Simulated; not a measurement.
**LaS under changes of volume**

One of the cells (25.077 Å³/atom); the others are scaled copies at fixed shape and fractional positions:

```
La S
1.0
     0.00000    2.92700    2.92700
     2.92700    0.00000    2.92700
     2.92700    2.92700    0.00000
La S
1 1
Cartesian
  0.0000 0.0000 0.0000
  2.9270 2.9270 2.9270
```

| Property | Result |
| --- | --- |
| Program | unnamed code |
| Functional | PBEsol |
| Dispersion | D3(BJ) |
| Potentials or basis | built-in PAW |
| Cutoff | 420 eV (not typed: the program's choice for these potentials) |
| k mesh | 8 × 8 × 8 |
| Occupations | fermi-dirac, width 0.05 eV |
| Spin | no spin polarisation |

| volume (Å³/atom) | energy over the lowest point (meV/atom) | pressure (GPa) |
| --- | --- | --- |
| 23.572 | 0.00 | 0.4 |
| 24.074 | 2.01 | -1.6 |
| 24.575 | ? | ? |
| 25.077 | 23.03 | -5.0 |
| 25.578 | 40.81 | -6.4 |
| 26.080 | 62.74 | -7.6 |
| 26.581 | 88.34 | -8.7 |

What does the run at 24.575 Å³/atom give?

Energy over the lowest point 9.90 meV/atom; pressure -3.4 GPa.

Worked out: A Birch-Murnaghan fit of order 3 (a polynomial in V^(-2/3)) to the other rows has its minimum at 23.66 Å³/atom with B0 = V·E''(V) = 98 GPa and B' = 4.5. It gives 9.89 meV/atom at 24.575 Å³/atom, against the run's 9.90, and -dE/dV = -3.4 GPa, against -3.4.

Energies are extrapolated to zero smearing.

Caveats: pairwise dispersion overbinds metals, which lowers pressure and volume; the PAW data sets come from PBE, with cores solved anew for the run's functional, which leaves a small shift of forces and pressure.

Run times: 7 timed runs behind this (PBEsol+D3(BJ) single point; inputs of 2 atoms) took 0.82 to 0.88 s of wall time each (median 0.87 s), on 2 threads of Arm Neoverse V1. Launch command: `dft run input.yaml --threads 2 --pin off --max-ram 5120MiB --backend cpu --events-out ev --progress --plain --runs-dir out`. The hosts were shared, and the program was a development build.
